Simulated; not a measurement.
# SnSeS (P3m1): notebook, part 2 of 2

## (4) Single point, LDA, 24.94 Å³/atom (volume scaled by 0.96)

File input.yaml:

```yaml
crystal:
  lattice:
    - [3.7093829301, 0.0, 0.0]
    - [-1.8546914651, 3.2124198498, 0.0]
    - [0.0, 0.0, 6.2780141284]
  atoms:
    - { symbol: Sn, position: [0.3333333333, 0.6666666667, 0.00764606] }
    - { symbol: Se, position: [0.0, 0.0, 0.7577104] }
    - { symbol: S, position: [0.6666666667, 0.3333333333, 0.23464454] }
hamiltonian:
  xc: lda
  pseudopotentials: { kind: paw }
kpoints:
  mp_grid: { grid: [8, 8, 4] }
scf:
  occupations: { method: fermi_dirac, width: 0.05 }
output:
  forces: true
  stress: true
  eigenvalues: true
```

Run with:

```sh
dft run input.yaml --threads 2 --pin off --max-ram 5632MiB --backend cpu --events-out ev --progress --plain --runs-dir out
```

It took 3 s on 2 threads of Intel Xeon Platinum 8259CL at 2.50GHz (Skylake/Cascade Lake), shared host; peak memory 0.45 GiB.

The run converged. Its results:

| Item | Value |
| --- | --- |
| Free energy | -12133.3371 eV |
| Pressure | 0.5 GPa |
| Largest force | 0.324 eV/Å |
| Band gap on the k mesh | 0.92 eV, indirect (least direct gap 1.37 eV) |

Caveat: spin-orbit coupling is left out, which moves the levels of the heavy elements; the PAW data sets come from PBE, with cores solved anew for the run's functional, which leaves a small shift of forces and pressure.

## (5) Single point, LDA, 25.46 Å³/atom (volume scaled by 0.98)

input.yaml, as its differences from that of step 4:

```diff
@@ -2,5 +2,5 @@
   lattice:
-    - [3.7093829301, 0.0, 0.0]
-    - [-1.8546914651, 3.2124198498, 0.0]
-    - [0.0, 0.0, 6.2780141284]
+    - [3.7349656898, 0.0, 0.0]
+    - [-1.8674828449, 3.2345751696, 0.0]
+    - [0.0, 0.0, 6.3213121458]
   atoms:
@@ -20 +20,5 @@
   eigenvalues: true
+  write_density: true
+  write_potential: true
+  elf: true
+  volumetric_format: npy
```

Run with:

```sh
dft run input.yaml --threads 2 --pin off --max-ram 5632MiB --backend cpu --events-out ev --progress --plain --runs-dir out
```

Wall time 3.8 s (2 threads of Intel Xeon Platinum 8259CL at 2.50GHz (Skylake/Cascade Lake), shared host); peak memory 0.46 GiB.

Results (log left out):

- Free energy: -12133.3345 eV
- Pressure: -1.0 GPa
- Largest force: 0.125 eV/Å
- Band gap on the k mesh: 0.88 eV, indirect (least direct gap 1.28 eV)

Caveat: spin-orbit coupling is left out, which moves the levels of the heavy elements; the PAW data sets come from PBE, with cores solved anew for the run's functional, which leaves a small shift of forces and pressure.

## (6) Single point, LDA, 25.98 Å³/atom

input.yaml, as its differences from that of step 5:

```diff
@@ -2,5 +2,5 @@
   lattice:
-    - [3.7349656898, 0.0, 0.0]
-    - [-1.8674828449, 3.2345751696, 0.0]
-    - [0.0, 0.0, 6.3213121458]
+    - [3.76020271, 0.0, 0.0]
+    - [-1.880101355, 3.2564310702, 0.0]
+    - [0.0, 0.0, 6.36402501]
   atoms:
@@ -20,5 +20 @@
   eigenvalues: true
-  write_density: true
-  write_potential: true
-  elf: true
-  volumetric_format: npy
```

Potentials or basis: built-in PAW.

Run with:

```sh
dft run input.yaml --threads 2 --pin off --max-ram 5632MiB --backend cpu --events-out ev --progress --plain --runs-dir out
```

Run time: 3 s. Hardware: 2 threads of Intel Xeon Platinum 8259CL at 2.50GHz (Skylake/Cascade Lake), shared host; peak memory 0.46 GiB.

The run converged. Its results:

```yaml
Free_energy: -12133.3183 eV
Pressure: -2.3 GPa
Largest_force: 0.083 eV/Å
Band_gap_on_the_k_mesh: 0.85 eV, indirect (least direct gap 1.18 eV)
```

Caveat: spin-orbit coupling is left out, which moves the levels of the heavy elements; the PAW data sets come from PBE, with cores solved anew for the run's functional, which leaves a small shift of forces and pressure.

## (7) Single point, LDA, 26.50 Å³/atom (volume scaled by 1.02)

input.yaml, as its differences from that of step 6:

```diff
@@ -2,5 +2,5 @@
   lattice:
-    - [3.76020271, 0.0, 0.0]
-    - [-1.880101355, 3.2564310702, 0.0]
-    - [0.0, 0.0, 6.36402501]
+    - [3.7851054404, 0.0, 0.0]
+    - [-1.8925527202, 3.2779974674, 0.0]
+    - [0.0, 0.0, 6.4061720993]
   atoms:
```

Run with:

```sh
dft run input.yaml --threads 2 --pin off --max-ram 5632MiB --backend cpu --events-out ev --progress --plain --runs-dir out
```

It took 3 s on 2 threads of Intel Xeon Platinum 8259CL at 2.50GHz (Skylake/Cascade Lake), shared host; peak memory 0.45 GiB.

Results (log left out):

- Free energy: -12133.2901 eV
- Pressure: -3.5 GPa
- Largest force: 0.262 eV/Å
- Band gap on the k mesh: 0.81 eV, indirect (least direct gap 1.09 eV)

Caveat: spin-orbit coupling is left out, which moves the levels of the heavy elements; the PAW data sets come from PBE, with cores solved anew for the run's functional, which leaves a small shift of forces and pressure.

## (8) Single point, LDA, 27.01 Å³/atom (volume scaled by 1.04)

input.yaml, as its differences from that of step 7:

```diff
@@ -2,5 +2,5 @@
   lattice:
-    - [3.7851054404, 0.0, 0.0]
-    - [-1.8925527202, 3.2779974674, 0.0]
-    - [0.0, 0.0, 6.4061720993]
+    - [3.8096847359, 0.0, 0.0]
+    - [-1.904842368, 3.2992837617, 0.0]
+    - [0.0, 0.0, 6.447771785]
   atoms:
```

Run with:

```sh
dft run input.yaml --threads 2 --pin off --max-ram 5632MiB --backend cpu --events-out ev --progress --plain --runs-dir out
```

It took 3 s on 2 threads of Intel Xeon Platinum 8259CL at 2.50GHz (Skylake/Cascade Lake), shared host; peak memory 0.47 GiB.

It converged, with:

```
Free energy            : -12133.2513 eV
Pressure               : -4.5 GPa
Largest force          : 0.427 eV/Å
Band gap on the k mesh : 0.78 eV, indirect (least direct gap 1.01 eV)
```

Caveat: spin-orbit coupling is left out, which moves the levels of the heavy elements; the PAW data sets come from PBE, with cores solved anew for the run's functional, which leaves a small shift of forces and pressure.

## (9) Single point, LDA, 27.53 Å³/atom (volume scaled by 1.06)

input.yaml, as its differences from that of step 8:

```diff
@@ -2,5 +2,5 @@
   lattice:
-    - [3.8096847359, 0.0, 0.0]
-    - [-1.904842368, 3.2992837617, 0.0]
-    - [0.0, 0.0, 6.447771785]
+    - [3.833950898, 0.0, 0.0]
+    - [-1.916975449, 3.3202988745, 0.0]
+    - [0.0, 0.0, 6.4888415024]
   atoms:
```

Potentials or basis: built-in PAW.

Run with:

```sh
dft run input.yaml --threads 2 --pin off --max-ram 5632MiB --backend cpu --events-out ev --progress --plain --runs-dir out
```

Wall time 3.1 s (2 threads of Intel Xeon Platinum 8259CL at 2.50GHz (Skylake/Cascade Lake), shared host); peak memory 0.45 GiB.

It converged, with:

```yaml
Free_energy: -12133.2030 eV
Pressure: -5.4 GPa
Largest_force: 0.577 eV/Å
Band_gap_on_the_k_mesh: 0.75 eV, indirect (least direct gap 0.94 eV)
```

Caveat: spin-orbit coupling is left out, which moves the levels of the heavy elements; the PAW data sets come from PBE, with cores solved anew for the run's functional, which leaves a small shift of forces and pressure.

## (10) Equation of state, LDA

This step only gathers the single runs of the series.

Results:

| Item | Value |
| --- | --- |
| Equilibrium volume | 25.10 Å³/atom |
| Bulk modulus at fixed shape and positions | 73 GPa |
| Pressure derivative of the bulk modulus | 4.8 |

Energy against volume, from the lowest point:
```
volume (Å³/atom)  energy (meV/atom)
          24.417               4.20
          24.936               0.00
          25.456               0.88
          25.975               6.27
          26.495              15.67
          27.015              28.62
          27.534              44.72
```

Caveat: the cell was scaled at fixed shape and fractional positions, which overstates the stiffness of a crystal with free parameters, most of all of layers and chains.

## (11) Band structure, r2SCAN

File input.yaml:

```yaml
crystal:
  lattice:
    - [3.76020271, 0.0, 0.0]
    - [-1.880101355, 3.2564310702, 0.0]
    - [0.0, 0.0, 6.36402501]
  atoms:
    - { symbol: Sn, position: [0.3333333333, 0.6666666667, 0.00764606] }
    - { symbol: Se, position: [0.0, 0.0, 0.7577104] }
    - { symbol: S, position: [0.6666666667, 0.3333333333, 0.23464454] }
hamiltonian:
  xc: r2scan
  pseudopotentials: { kind: paw }
kpoints:
  mp_grid: { grid: [8, 8, 4] }
  band_path:
    path:
      - [[0.0, 0.0, 0.0], [0.5, 0.0, 0.0], [0.3333333333, 0.3333333333, 0.0], [0.0, 0.0, 0.0], [0.0, 0.0, 0.5], [0.5, 0.0, 0.5], [0.3333333333, 0.3333333333, 0.5], [0.0, 0.0, 0.5]]
      - [[0.5, 0.0, 0.5], [0.5, 0.0, 0.0]]
      - [[0.3333333333, 0.3333333333, 0.0], [0.3333333333, 0.3333333333, 0.5]]
    npoints: 14
scf:
  occupations: { method: fermi_dirac, width: 0.05 }
  n_extra_bands: 7
output:
  forces: true
  stress: true
  eigenvalues: true
  fatbands: false
```

Run with:

```sh
dft run input.yaml --threads 2 --pin off --max-ram 5632MiB --backend cpu --events-out ev --progress --plain --runs-dir out
```

Wall time 15 s (2 threads of Intel Xeon Platinum 8259CL at 2.50GHz (Skylake/Cascade Lake), shared host); peak memory 0.62 GiB.

Results (log left out):

```
Free energy             : -12423.9173 eV
Pressure                : -0.1 GPa
Largest force           : 0.017 eV/Å
Band gap on the k mesh  : 1.29 eV, indirect (least direct gap 1.75 eV)
Band gap along the path : 1.28 eV, indirect (least direct gap 1.75 eV)
```

Forces in eV/Å, atoms in the order of the input:
```
Sn   0.000  0.000 -0.010
Se   0.000  0.000  0.017
S    0.000  0.000 -0.007
```

Stress tensor (GPa, compression positive):
```
-0.09  0.00  0.00
 0.00 -0.09  0.00
 0.00  0.00 -0.01
```

Levels at the corners of the path, in eV from the valence-band top:
```tsv
point	band 14	band 15	band 16	band 17	band 18	band 19	band 20	band 21	band 22	band 23
Γ	-0.97	-0.97	-0.32	-0.04	-0.04	1.78	3.83	5.33	5.33	8.67
M	-4.47	-2.65	-2.60	-0.94	-0.33	1.50	4.61	6.25	6.31	7.50
K	-3.81	-3.56	-3.32	-1.33	-1.17	2.08	6.90	7.03	7.46	8.48
Γ	-0.97	-0.97	-0.32	-0.04	-0.04	1.78	3.83	5.33	5.33	8.67
A	-1.79	-0.98	-0.98	0.00	0.00	2.76	3.87	5.18	5.18	9.08
L	-4.74	-2.52	-2.03	-0.74	-0.53	1.29	4.90	5.66	6.51	6.87
H	-4.11	-3.89	-3.54	-0.62	-0.46	2.78	5.55	5.60	7.11	8.75
A	-1.79	-0.98	-0.98	0.00	0.00	2.76	3.87	5.18	5.18	9.08
L	-4.74	-2.52	-2.03	-0.74	-0.53	1.29	4.90	5.66	6.51	6.87
M	-4.47	-2.65	-2.60	-0.94	-0.33	1.50	4.61	6.25	6.31	7.50
K	-3.81	-3.56	-3.32	-1.33	-1.17	2.08	6.90	7.03	7.46	8.48
H	-4.11	-3.89	-3.54	-0.62	-0.46	2.78	5.55	5.60	7.11	8.75
```

Caveat: spin-orbit coupling is left out, which moves the levels of the heavy elements; the PAW data sets come from PBE, with cores solved anew for the run's functional, which leaves a small shift of forces and pressure.

## (12) Overview

```tsv
task	level	cutoff (eV)	points for each segment of the path	gap on the mesh (eV)	pressure (GPa)	largest force (eV/Å)
band structure	LDA	420	14	0.85	-2.3	0.08
equation of state	LDA	420	-	-	-	-
band structure	r2SCAN	500	14	1.29	-0.1	0.02
```

Alike in all rows: potentials or basis built-in PAW; no spin polarisation; cell as given; k mesh 8 × 8 × 4; smearing fermi-dirac 0.05 eV.

Caveats: spin-orbit coupling is left out, which moves the levels of the heavy elements (some runs); the PAW data sets come from PBE, with cores solved anew for the run's functional, which leaves a small shift of forces and pressure (some runs); the cell was scaled at fixed shape and fractional positions, which overstates the stiffness of a crystal with free parameters, most of all of layers and chains (some runs).

Absolute energies hang on the potentials; compare differences alone.
